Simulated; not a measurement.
## BW: the effect of functional

BW:

```
W B
1.0
     1.57030   -4.21265    0.00000
     1.57030    4.21265    0.00000
     0.00000    0.00000    3.07435
W B
2 2
Direct
  0.14461 0.85539 0.25000
  0.85539 0.14461 0.75000
  0.43898 0.56102 0.25000
  0.56102 0.43898 0.75000
```

The cell comes from a database or a generator and needn't be the stable form of this composition.

The cell isn't the ideal one: volume scaled by 0.98.

Alike in all runs:

| Quantity | Value |
| --- | --- |
| Program | unnamed code |
| Task | single point |
| Potentials or basis | built-in PAW |
| k mesh | 9 × 9 × 9 |
| Occupations | fermi-dirac, width 0.05 eV |
| Spin | no spin polarisation |

One run gave: pressure 3.4 GPa; largest force 0.07 eV/Å. Which functional did it use?
A. PBEsol
B. LDA
C. r2SCAN

A.

```csv
functional,cutoff,pressure (GPa),largest force (eV/Å)
LDA,420 eV (not typed: the program's choice for these potentials),-2.9,0.04
PBEsol,420 eV (not typed: the program's choice for these potentials),3.4,0.07
r2SCAN,500 eV (not typed: the program's choice for these potentials),6.4,0.06
```

Caveats: the PAW data sets come from PBE, with cores solved anew for the run's functional, which leaves a small shift of forces and pressure.

Wall times with 4 atoms in the input: LDA single point, 4.8 s; PBEsol single point, 6.6 s; r2SCAN single point, 12 s. They ran on one thread of Intel Xeon at 2.3 GHz. The times give a sense of scale, and aren't a controlled comparison. The hosts were shared with other jobs. The program was a development build.
